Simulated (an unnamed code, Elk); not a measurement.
Density of states of NbIr

```cif
data_structure
_symmetry_space_group_name_H-M 'P 1'
_symmetry_Int_Tables_number 1
_cell_length_a 2.8480
_cell_length_b 2.8480
_cell_length_c 3.8630
_cell_angle_alpha 90.000
_cell_angle_beta 90.000
_cell_angle_gamma 90.000
_cell_volume 31.33
loop_
_atom_site_label
_atom_site_type_symbol
_atom_site_fract_x
_atom_site_fract_y
_atom_site_fract_z
_atom_site_occupancy
Nb1 Nb 0.50000 0.50000 0.50000 1
Ir1 Ir 0.00000 0.00000 0.00000 1
```

The runs use the primitive cell with vectors (2.848, 0.000, 0.000), (0.000, 2.848, 0.000), (0.000, 0.000, 3.863) Å, to which the k mesh refers.

The geometry is COD entry 2310164, unchecked; take it as a test cell.

Spin–orbit coupling is left out, though it moves levels of the heavy atoms by tenths of an eV or more.

All numbers below come from DFT, PBE, all-electron APW+lo, Dirac cores, scalar-relativistic bands in Elk 11.2.3 with local patches.

Settings: a Γ-centred 12×12×9 k mesh, Fermi–Dirac smearing of 0.0544 eV, R·Kmax = 8 on the mean sphere radius, lmax = 10, no spin polarisation; the unnamed code's LAPW agrees with Elk's plain run of this crystal in finding no gap (where the two part, Elk's levels and gaps are left out).

States per eV and cell, averaged over 0.4 eV, from -8.6 to 5.9 eV, with energies (bin centres) from the Fermi level; empty bins are left out. The partial columns, the largest 3 alone, are parts inside the muffin-tin spheres by angular momentum, or the part between the spheres (interstitial), summed over atoms of an element.

| E (eV) | total | Ir d | Nb d | interstitial |
| --- | --- | --- | --- | --- |
| -8.5 | 0.01 | 0.00 | 0.00 | 0.01 |
| -8.1 | 0.07 | 0.00 | 0.00 | 0.03 |
| -7.7 | 0.12 | 0.00 | 0.00 | 0.06 |
| -7.4 | 0.16 | 0.00 | 0.00 | 0.08 |
| -7.0 | 0.23 | 0.01 | 0.00 | 0.11 |
| -6.6 | 0.36 | 0.03 | 0.01 | 0.17 |
| -6.2 | 0.74 | 0.12 | 0.06 | 0.31 |
| -5.8 | 1.05 | 0.24 | 0.12 | 0.41 |
| -5.4 | 1.61 | 0.53 | 0.21 | 0.58 |
| -5.0 | 2.44 | 1.03 | 0.33 | 0.79 |
| -4.7 | 3.00 | 1.46 | 0.38 | 0.91 |
| -4.3 | 2.56 | 1.33 | 0.31 | 0.73 |
| -3.9 | 2.18 | 1.20 | 0.25 | 0.58 |
| -3.5 | 2.23 | 1.25 | 0.25 | 0.58 |
| -3.1 | 2.16 | 1.26 | 0.26 | 0.51 |
| -2.7 | 2.61 | 1.54 | 0.32 | 0.58 |
| -2.3 | 2.75 | 1.63 | 0.35 | 0.58 |
| -2.0 | 2.66 | 1.56 | 0.36 | 0.55 |
| -1.6 | 1.90 | 0.94 | 0.32 | 0.45 |
| -1.2 | 2.03 | 0.84 | 0.46 | 0.52 |
| -0.8 | 2.38 | 0.84 | 0.72 | 0.61 |
| -0.4 | 2.15 | 0.73 | 0.72 | 0.52 |
| 0.0 | 1.67 | 0.45 | 0.63 | 0.43 |
| 0.4 | 1.34 | 0.32 | 0.55 | 0.34 |
| 0.7 | 0.88 | 0.23 | 0.38 | 0.21 |
| 1.1 | 0.99 | 0.29 | 0.45 | 0.19 |
| 1.5 | 2.17 | 0.68 | 1.01 | 0.38 |
| 1.9 | 2.35 | 0.77 | 1.06 | 0.40 |
| 2.3 | 1.96 | 0.56 | 0.94 | 0.34 |
| 2.7 | 1.78 | 0.40 | 0.96 | 0.31 |
| 3.1 | 1.49 | 0.32 | 0.83 | 0.24 |
| 3.4 | 1.63 | 0.33 | 0.97 | 0.24 |
| 3.8 | 1.99 | 0.42 | 1.23 | 0.26 |
| 4.2 | 1.64 | 0.35 | 1.02 | 0.21 |
| 4.6 | 0.85 | 0.18 | 0.50 | 0.12 |
| 5.0 | 0.61 | 0.12 | 0.33 | 0.10 |
| 5.4 | 0.53 | 0.10 | 0.27 | 0.10 |
| 5.8 | 0.50 | 0.09 | 0.24 | 0.10 |

(1) Which of the resolved shells contributes most within 0.3 eV of the Fermi level?

(2) Where is the centre of the filled Ir d states between -15 eV and the top of the filled states?

Results:

(1) Nb d, with 39 % of all states there; Ir d follows with 26 %.

(2) -3.01 eV from the Fermi level.

Wall-clock times with 2 atoms in the input: unnamed code, 2.4 min on one thread of Intel Xeon Platinum 8488C (Sapphire Rapids). The hosts were shared, so the times are rough. The unnamed code was a development build.
